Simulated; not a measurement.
GaIr, DFT, PBE, all-electron PAW with datasets made for the crystal, scalar-relativistic, run on 1 thread of Intel(R) Xeon(R) 6975P-C (Granite Rapids) on a shared host.

The geometry is COD entry 1523837, unchecked; take it as a test cell. The listed cell was then made from it by scaling, straining or moving an atom.

Command: `dft run input.yaml --threads 1 --pin off --max-ram 2048MiB --backend cpu --events-out ev --progress --plain --runs-dir out`

```yaml
crystal:
  lattice:
    - [3.004, -0.06008, -0.06008]
    - [-0.06008, 3.004, -0.06008]
    - [-0.06008, -0.06008, 3.004]
  atoms:
    - { symbol: Ga, position: [0.0, 0.0, 0.0] }
    - { symbol: Ir, position: [0.5, 0.5, 0.5] }
kpoints:
  mp_grid: { grid: [12, 12, 12] }
scf:
  occupations: { method: fermi_dirac, width: 0.05 }
hamiltonian:
  xc: pbe
  pseudopotentials: { kind: all_electron, datasets: crystal }
output:
  forces: true
  stress: true
  eigenvalues: true
  efg: { contact_densities: true }
```

(1) How large is the problem that the program sets up?

(2) About how long does it take, and how much memory does it use?

(3) And the same cell and mesh by all-electron LAPW, asked for forces, stress, eigenvalues, on the same hardware?

(4) And the same cell and mesh by PAW (frozen-core files), asked for forces, stress, eigenvalues, efg, on the same hardware?

Answers

(1) 189 irreducible k-points, 389 plane waves at Γ, 24 bands.

(2) 51 s of wall time for 15 SCF iterations, with a peak of 1.2 GiB. Times on shared machines scatter by tens of per cent.

(3) 51 s, peak memory 0.99 GiB.

(4) 4.9 s, peak memory 0.48 GiB.
